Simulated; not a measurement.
**Sr: levels along high-symmetry lines**

```
CELL_PARAMETERS angstrom
0.00000 3.04235 3.04235
3.04235 0.00000 3.04235
3.04235 3.04235 0.00000
ATOMIC_POSITIONS crystal
Sr 0.00000 0.00000 0.00000
```

The geometry is COD entry 9008484, unchecked; take it as a test cell.

Theory: DFT, r2SCAN, all-electron LAPW, scalar-relativistic.

Sampling and basis: a Γ-centred 10×10×10 k mesh, Fermi–Dirac smearing of 0.08 eV, basis error target 0.5 meV/atom, no spin polarisation.

Points in fractions of the reciprocal vectors of this cell: Γ (0, 0, 0), X (0.5, 0, 0.5), U (0.625, 0.25, 0.625), K (0.375, 0.375, 0.75), L (0.5, 0.5, 0.5), W (0.5, 0.25, 0.75). The path joins them by straight lines in the order Γ–X–U–K–Γ–L–W–X; legs that retrace an earlier one aren't tabulated. Energies are in eV from the Fermi level.

Problem. Metal or insulator at this level of theory?

Solution. No gap opens: metallic or semimetallic.

Problem. Tabulate bands 7 to 12, counted from the lowest band of the run, along the path.

Solution. 
```tsv
k (1/Å)	point	band 7	band 8	band 9	band 10	band 11	band 12
0.00	Γ	-19.25	-19.25	-19.25	-3.80	2.70	2.70
0.21		-19.27	-19.25	-19.25	-3.58	2.35	2.80
0.41		-19.31	-19.27	-19.27	-2.95	1.68	2.88
0.62		-19.37	-19.29	-19.29	-2.03	1.06	1.92
0.83		-19.41	-19.31	-19.31	-1.05	0.66	1.24
1.03	X	-19.43	-19.32	-19.32	-0.57	0.52	0.98
1.11		-19.42	-19.32	-19.32	-0.54	0.53	0.98
1.18		-19.42	-19.32	-19.31	-0.47	0.53	0.95
1.25		-19.41	-19.33	-19.31	-0.35	0.51	0.92
1.32		-19.41	-19.34	-19.31	-0.20	0.46	0.88
1.40	U	-19.40	-19.36	-19.30	-0.04	0.35	0.84
1.52		-19.39	-19.36	-19.30	0.01	0.32	0.87
1.65		-19.39	-19.36	-19.31	0.03	0.30	0.95
1.78		-19.39	-19.36	-19.31	0.03	0.30	0.95
1.90		-19.39	-19.36	-19.30	0.01	0.32	0.87
2.03	K	-19.40	-19.36	-19.30	-0.04	0.35	0.84
2.25		-19.38	-19.36	-19.28	-0.64	0.82	0.84
2.47		-19.38	-19.31	-19.27	-1.82	1.08	1.73
2.69		-19.33	-19.28	-19.26	-2.86	1.61	2.53
2.91		-19.27	-19.25	-19.25	-3.56	2.31	2.77
3.13	Γ	-19.25	-19.25	-19.25	-3.80	2.70	2.70
3.30		-19.27	-19.25	-19.25	-3.64	2.42	2.77
3.48		-19.31	-19.26	-19.26	-3.16	1.80	2.87
3.66		-19.37	-19.26	-19.26	-2.44	1.10	2.75
3.84		-19.42	-19.27	-19.27	-1.60	0.41	2.58
4.02	L	-19.44	-19.27	-19.27	-1.05	-0.07	2.50
4.17		-19.43	-19.28	-19.28	-0.93	-0.07	2.29
4.31		-19.42	-19.31	-19.28	-0.60	-0.06	1.80
4.46		-19.40	-19.34	-19.30	-0.11	-0.02	1.29
4.60		-19.38	-19.36	-19.31	0.06	0.42	0.88
4.75	W	-19.37	-19.37	-19.32	0.12	0.70	0.70
4.85		-19.39	-19.35	-19.32	0.03	0.63	0.77
4.96		-19.40	-19.34	-19.32	-0.18	0.58	0.85
5.06		-19.42	-19.33	-19.32	-0.38	0.55	0.92
5.16		-19.42	-19.32	-19.32	-0.52	0.53	0.97
5.27	X	-19.43	-19.32	-19.32	-0.57	0.52	0.98
```

A run of the calculation behind this took 3.6 s (wall time) on one thread of Intel Xeon Platinum 8488C (Sapphire Rapids). Command: `dft run input.yaml --threads 1 --pin off --max-ram 2048MiB --backend cpu --events-out ev --progress --plain --runs-dir out`. The host was shared with other jobs. The program was a development build.
